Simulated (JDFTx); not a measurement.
# CsH (Pm-3m) in JDFTx: reference runs

How does CsH come out in PBE? The cell is run as given and disturbed.

All numbers are computed with JDFTx 1.7.0 (patched build); they aren't measurements. Logs are shortened: lines on timing, memory, paths and dates and some standing lists are left out, and cuts for length are marked. The log counts tension as positive stress, the text compression.

### Step 1. The structure

It takes space group Pm-3m (No. 221, cubic). Conventional cell: a = 3.818 Å, b = 3.818 Å, c = 3.818 Å, α = 90.00°, β = 90.00°, γ = 90.00°. Cs (site symmetry m-3m) has 8 H at 3.31 Å as nearest neighbours. Around H (site symmetry m-3m) lie 8 Cs at 3.31 Å.

The cell comes from a database or a generator and needn't be the stable form of this composition.

### Step 2. Single point, PBE

CsH.in

```
lattice \
    7.2157463725     0.0000000000     0.0000000000 \
    0.0000000000     7.2157463725     0.0000000000 \
    0.0000000000     0.0000000000     7.2157463725
coords-type Lattice
ion Cs     0.0000000000     0.0000000000     0.0000000000 1
ion H      0.5000000000     0.5000000000     0.5000000000 1

ion-species pseudo/Cs.upf
ion-species pseudo/H.upf
elec-cutoff 36
elec-ex-corr gga-PBE
kpoint-folding 7 7 7
elec-smearing Fermi 0.0018374661
elec-n-bands 10
electronic-SCF nIterations 100 energyDiffThreshold 1e-08
electronic-minimize nIterations 30 energyDiffThreshold 1e-7
converge-empty-states yes
forces-output-coords Cartesian

dump-name run.$VAR
dump End Ecomponents EigStats BandEigs Kpoints Forces Stress ElecDensity Dtot KEdensity
```

Potentials or basis: PseudoDojo-SR-PBE-0.5-standard.

Command:

```bash
> jdftx -c 1 -i CsH.in -o CsH.out
```

The log of the run:

```text
*************** JDFTx 1.7.0 (patched build) ***************

Input parsed successfully to the following command list (including defaults):
[... the input with its defaults ...]

---------- Setting up symmetries ----------

Found 48 point-group symmetries of the bravais lattice
Found 48 space-group symmetries with basis
Applied RMS atom displacement 0 bohrs to make symmetries exact.

---------- Initializing the Grid ----------
R =
[      7.21575            0            0  ]
[            0      7.21575            0  ]
[            0            0      7.21575  ]
unit cell volume = 375.702
G =
[    0.87076          0          0  ]
[          0    0.87076          0  ]
[          0          0    0.87076  ]
Minimum fftbox size, Smin = [  40  40  40  ]
Chosen fftbox size, S = [  40  40  40  ]

---------- Exchange Correlation functional ----------
Initalized PBE GGA exchange.
Initalized PBE GGA correlation.

---------- Setting up pseudopotentials ----------
Width of ionic core gaussian charges (only for fluid interactions / plotting) set to 0

Reading pseudopotential file 'pseudo/Cs.upf':
  'Cs' pseudopotential, 'PBE' functional
  Generated using ONCVPSP code by D. R. Hamann
  9 valence electrons, 3 orbitals, 8 projectors, 1001 radial grid points, with lMax = 3
    5S    l: 0   occupation:  2.0   eigenvalue: -0.982388
    5P    l: 1   occupation:  6.0   eigenvalue: -0.496786
    6S    l: 0   occupation:  1.0   eigenvalue: -0.076670
  WARNING: large normalization error in atomic orbital 2s (integral: 0.961980).
  Core radius for overlap checks: 2.04 bohrs.

Reading pseudopotential file 'pseudo/H.upf':
  'H' pseudopotential, 'PBE' functional
  Generated using ONCVPSP code by D. R. Hamann
  1 valence electrons, 1 orbitals, 3 projectors, 1001 radial grid points, with lMax = 1
    1S    l: 0   occupation:  1.0   eigenvalue: -0.238602
  Core radius for overlap checks: 0.96 bohrs.

Initialized 2 species with 2 total atoms.

Folded 1 k-points by 7x7x7 to 343 k-points.

---------- Setting up k-points, bands, fillings ----------
Reduced to 20 k-points under symmetry.
Computing the number of bands and number of electrons
Calculating initial fillings.
nElectrons:  10.000000   nBands: 10   nStates: 20

----- Setting up reduced wavefunction bases (one per k-point) -----
average nbasis = 3876.178 , ideal nbasis = 3876.069

---------- Setting up ewald sum ----------
Optimum gaussian width for ewald sums = 2.564600 bohr.
Real space sum over 1331 unit cells with max indices [  5  5  5  ]
Reciprocal space sum over 2197 terms with max indices [  6  6  6  ]

---------- Allocating electronic variables ----------
Initializing wave functions:  linear combination of atomic orbitals
Note: number of bands (10) exceeds available atomic orbitals (6)
Cs pseudo-atom occupations:   s ( 2 1 )  p ( 6 )
H pseudo-atom occupations:   s ( 1 )
	FillingsUpdate:  mu: +0.300000000  nElectrons: 10.000000
LCAOMinimize: Iter:   0  F: -20.9809530139955349  |grad|_K:  4.968e-03  alpha:  1.000e+00
	FillingsUpdate:  mu: +0.296620331  nElectrons: 10.000000
LCAOMinimize: Iter:   1  F: -21.0006842956511690  |grad|_K:  5.857e-05  alpha:  6.929e-01  linmin:  3.756e-01  cgtest: -6.205e-01
	FillingsUpdate:  mu: +0.296619381  nElectrons: 10.000000
[... 6 lines of inner loops ...]
	FillingsUpdate:  mu: +0.296703269  nElectrons: 10.000000
LCAOMinimize: Iter:   5  F: -21.0006868072382389  |grad|_K:  7.434e-09  alpha:  9.429e-01  linmin: -5.997e-02  cgtest:  3.048e-01
LCAOMinimize: Encountered beta<0, resetting CG.
LCAOMinimize: Converged (|Delta F|<1.000000e-06 for 2 iters).

-------- Electronic minimization -----------
Will mix electronic density at each iteration.
	FillingsUpdate:  mu: +0.296703269  nElectrons: 10.000000
	FillingsUpdate:  mu: +0.227677590  nElectrons: 10.000000
SCF: Cycle:  0   F: -21.027494136899847   dF: -2.681e-02   |Residual|: 7.899e-02   |deigs|: 3.763e-01
	FillingsUpdate:  mu: +0.216677893  nElectrons: 10.000000
SCF: Cycle:  1   F: -21.032255906264410   dF: -4.762e-03   |Residual|: 2.760e-02   |deigs|: 1.310e-02
	FillingsUpdate:  mu: +0.212250189  nElectrons: 10.000000
SCF: Cycle:  2   F: -21.033107126871109   dF: -8.512e-04   |Residual|: 4.546e-03   |deigs|: 4.148e-03
	FillingsUpdate:  mu: +0.212136541  nElectrons: 10.000000
SCF: Cycle:  3   F: -21.033137677161164   dF: -3.055e-05   |Residual|: 9.502e-04   |deigs|: 6.824e-04
	FillingsUpdate:  mu: +0.212108528  nElectrons: 10.000000
SCF: Cycle:  4   F: -21.033151732705381   dF: -1.406e-05   |Residual|: 4.044e-04   |deigs|: 3.334e-04
	FillingsUpdate:  mu: +0.212134988  nElectrons: 10.000000
SCF: Cycle:  5   F: -21.033158124062297   dF: -6.391e-06   |Residual|: 2.395e-04   |deigs|: 2.152e-04
	FillingsUpdate:  mu: +0.212131029  nElectrons: 10.000000
SCF: Cycle:  6   F: -21.033161079760486   dF: -2.956e-06   |Residual|: 6.057e-05   |deigs|: 1.341e-04
	FillingsUpdate:  mu: +0.212136089  nElectrons: 10.000000
SCF: Cycle:  7   F: -21.033162819935189   dF: -1.740e-06   |Residual|: 5.484e-05   |deigs|: 2.452e-04
	FillingsUpdate:  mu: +0.212138074  nElectrons: 10.000000
SCF: Cycle:  8   F: -21.033163687316780   dF: -8.674e-07   |Residual|: 5.175e-05   |deigs|: 1.735e-04
	FillingsUpdate:  mu: +0.212140743  nElectrons: 10.000000
SCF: Cycle:  9   F: -21.033164171884081   dF: -4.846e-07   |Residual|: 2.321e-05   |deigs|: 3.477e-04
	FillingsUpdate:  mu: +0.212142460  nElectrons: 10.000000
SCF: Cycle: 10   F: -21.033164446451117   dF: -2.746e-07   |Residual|: 6.003e-06   |deigs|: 2.463e-04
	FillingsUpdate:  mu: +0.212142713  nElectrons: 10.000000
SCF: Cycle: 11   F: -21.033164597582342   dF: -1.511e-07   |Residual|: 5.703e-06   |deigs|: 1.737e-04
	FillingsUpdate:  mu: +0.212143095  nElectrons: 10.000000
SCF: Cycle: 12   F: -21.033164693885436   dF: -9.630e-08   |Residual|: 4.477e-06   |deigs|: 1.214e-04
	FillingsUpdate:  mu: +0.212142837  nElectrons: 10.000000
SCF: Cycle: 13   F: -21.033164741888413   dF: -4.800e-08   |Residual|: 1.279e-05   |deigs|: 8.606e-05
	FillingsUpdate:  mu: +0.212143034  nElectrons: 10.000000
SCF: Cycle: 14   F: -21.033164776303700   dF: -3.442e-08   |Residual|: 2.252e-05   |deigs|: 8.819e-05
	FillingsUpdate:  mu: +0.212143025  nElectrons: 10.000000
SCF: Cycle: 15   F: -21.033164790408861   dF: -1.411e-08   |Residual|: 2.963e-05   |deigs|: 5.458e-05
	FillingsUpdate:  mu: +0.212142838  nElectrons: 10.000000
SCF: Cycle: 16   F: -21.033164802952129   dF: -1.254e-08   |Residual|: 4.257e-05   |deigs|: 4.990e-05
	FillingsUpdate:  mu: +0.212143702  nElectrons: 10.000000
SCF: Cycle: 17   F: -21.033164810495016   dF: -7.543e-09   |Residual|: 4.972e-06   |deigs|: 6.016e-05
	FillingsUpdate:  mu: +0.212143386  nElectrons: 10.000000
SCF: Cycle: 18   F: -21.033164813797793   dF: -3.303e-09   |Residual|: 2.461e-05   |deigs|: 3.496e-05
SCF: Converged (|Delta E|<1.000000e-08 for 2 iters).

Setting wave functions to eigenvectors of Hamiltonian
Converging empty states (this may take a while):
EmptyStates: None of the convergence criteria satisfied.
|deigs|: 8.741e-04

# Stress tensor in Cartesian coordinates [Eh/a0^3]:
[ -1.11571e-05            0            0  ]
[            0 -1.11571e-05            0  ]
[            0            0 -1.11571e-05  ]

# Ionic positions in lattice coordinates:
ion Cs   0.000000000000000   0.000000000000000   0.000000000000000 1
ion H   0.500000000000000   0.500000000000000   0.500000000000000 1

# Forces in Cartesian coordinates:
force Cs  -0.000000000000000  -0.000000000000000   0.000000000000000 1
force H  -0.000000000000000   0.000000000000000   0.000000000000000 1

# Energy components:
   Eewald =      -17.1218075041837530
       EH =        2.8317613191133382
     Eloc =      -11.3223709968679014
      Enl =        3.1873673043036161
      Exc =       -7.2411873237795952
 Exc_core =        2.9346351913363415
       KE =        5.6984371962801603
-------------------------------------
     Etot =      -21.0331648137977929
       TS =        0.0000000000000004
-------------------------------------
        F =      -21.0331648137977929

IonicMinimize: Iter:   0  F: -21.033164813797793  |grad|_K:        nan
IonicMinimize: None of the convergence criteria satisfied after 0 iterations.

#--- Lowdin population analysis ---
# oxidation-state Cs +0.696
# oxidation-state H -0.597

Dumping 'run.eigStats' ...
	eMin: -0.639024 at state 0 ( [ +0.000000 +0.000000 +0.000000 ] spin 0 )
	HOMO: +0.153258 at state 19 ( [ +0.428571 +0.428571 +0.428571 ] spin 0 )
	mu  : +0.212143
	LUMO: +0.266207 at state 3 ( [ +0.000000 +0.000000 +0.428571 ] spin 0 )
	eMax: +0.523544 at state 19 ( [ +0.428571 +0.428571 +0.428571 ] spin 0 )
	HOMO-LUMO gap: +0.112949
	Optical gap  : +0.117014 at state 3 ( [ +0.000000 +0.000000 +0.428571 ] spin 0 )
WARNING: the last solve of the electrons (or of bands or displaced states from it) ended unconverged.
Done!
[note: mu as printed may lie anywhere between the filled and the empty levels]
```

Wall time 83 s (1 thread of Arm Neoverse N1, shared host); peak memory 0.09 GiB.

Results:

- Free energy: -572.3416 eV
- Pressure: 0.3 GPa
- Band gap on the k mesh: 3.07 eV, indirect (least direct gap 3.18 eV)
- Loewdin charges: Cs +0.70; H -0.60 e

Caveat: the empty levels aren't tightly converged; spin-orbit coupling is left out, which moves the levels of the heavy elements; an odd mesh through Γ misses points on the zone boundary, where band edges often lie.

### Step 3. Single point, PBE (atoms moved at random, drawn with an rms of 0.05 Å)

Changes to CsH.in since step 2:

```diff
@@ -5,4 +5,4 @@
 coords-type Lattice
-ion Cs     0.0000000000     0.0000000000     0.0000000000 1
-ion H      0.5000000000     0.5000000000     0.5000000000 1
+ion Cs    -0.0164860000    -0.0001860000    -0.0047650000 1
+ion H      0.5032380000     0.4934580000     0.5053770000 1
 
@@ -21,2 +21,2 @@
 dump-name run.$VAR
-dump End Ecomponents EigStats BandEigs Kpoints Forces Stress ElecDensity Dtot KEdensity
+dump End Ecomponents EigStats BandEigs Kpoints Forces Stress
```

Potentials or basis: PseudoDojo-SR-PBE-0.5-standard.

Command:

```bash
> jdftx -c 1 -i CsH.in -o CsH.out
```

Wall time 11 min (1 thread of Arm Neoverse N1, shared host); peak memory 0.51 GiB.

Results (log left out):

- Free energy: -572.3402 eV
- Pressure: 0.3 GPa
- Largest force: 0.032 eV/Å
- Band gap on the k mesh: 3.08 eV, indirect (least direct gap 3.18 eV)
- Loewdin charges: Cs +0.70; H -0.60 e

Forces in eV/Å, atoms in the order of the input:
```
Cs   0.027 -0.009  0.014
H   -0.027  0.009 -0.014
```

Levels at points of the mesh, in eV from the valence-band top:
```
           k point  band 3  band 4  band 5  band 6  band 7  band 8
(0.00, 0.00, 0.00)   -7.63   -7.63   -1.69    3.64    3.64    7.40
```

Caveat: forces may be off by hundredths of an eV/Å; the empty levels aren't tightly converged; spin-orbit coupling is left out, which moves the levels of the heavy elements; an odd mesh through Γ misses points on the zone boundary, where band edges often lie.
